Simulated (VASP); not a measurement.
Here is a VASP 6.6.1 calculation.

File INCAR:

```
SYSTEM = WO2
PREC = Accurate
ENCUT = 520
EDIFF = 1E-6
ISMEAR = 0
SIGMA = 0.05
LREAL = .FALSE.
LASPH = .TRUE.
NELM = 150
ALGO = Normal
ISIF = 2
LWAVE = .FALSE.
LCHARG = .TRUE.
ISPIN = 2
MAGMOM = 2 2 0 0 0 0
LORBIT = 11
LMAXMIX = 4
LDAU = .TRUE.
LDAUTYPE = 2
LDAUL = 2 -1
LDAUU = 4 0
LDAUJ = 0 0
LDAUPRINT = 1
GGA = PE
LELF = .TRUE.
LVHAR = .TRUE.
NBANDS = 39
```

KPOINTS

```
Automatic mesh
0
G
  4 4 7
  0 0 0
```

File POSCAR:

```
WO2
1.0
    4.8600002000      0.0000000000      0.0000000000
    0.0000000000      4.8600002000      0.0000000000
    0.0000000000      0.0000000000      2.7700001100
W O
2 4
Direct
    0.0000000000      0.0000000000      0.0000000000
    0.5000000000      0.5000000000      0.5000000000
    0.3000000000      0.3000000000      0.0000000000
    0.2000000000      0.8000000000      0.5000000000
    0.7000000000      0.7000000000      0.0000000000
    0.8000000000      0.2000000000      0.5000000000
```

Potentials or basis: VASP PAW PBE potentials, release 64 (W_sv, O).

The run is started by

```console
$ cat potpaw_PBE.64/W_sv/POTCAR potpaw_PBE.64/O/POTCAR > POTCAR
$ mpirun -np 1 vasp_std > vasp.out
```

(1) Estimate the pressure.

(2) Estimate the net moment.

(3) Predict the largest force.

(4) Estimate the site moments.

Results:

(1) 35.3 GPa.

(2) 1.99 μB per cell.

(3) 3.743 eV/Å.

(4) W +0.85; O +0.01 μB.

Caveat: the pressure on the cell as given is tens of GPa; forces of over 1 eV/Å show positions far from the minimum, so gaps and moduli don't describe the material at rest.

Time and hardware: the PBE+U single point behind this (6 atoms in its input) needed 88 s on one MPI rank of AMD EPYC 9R45 (Zen 5). The host was shared, so the time is rough.
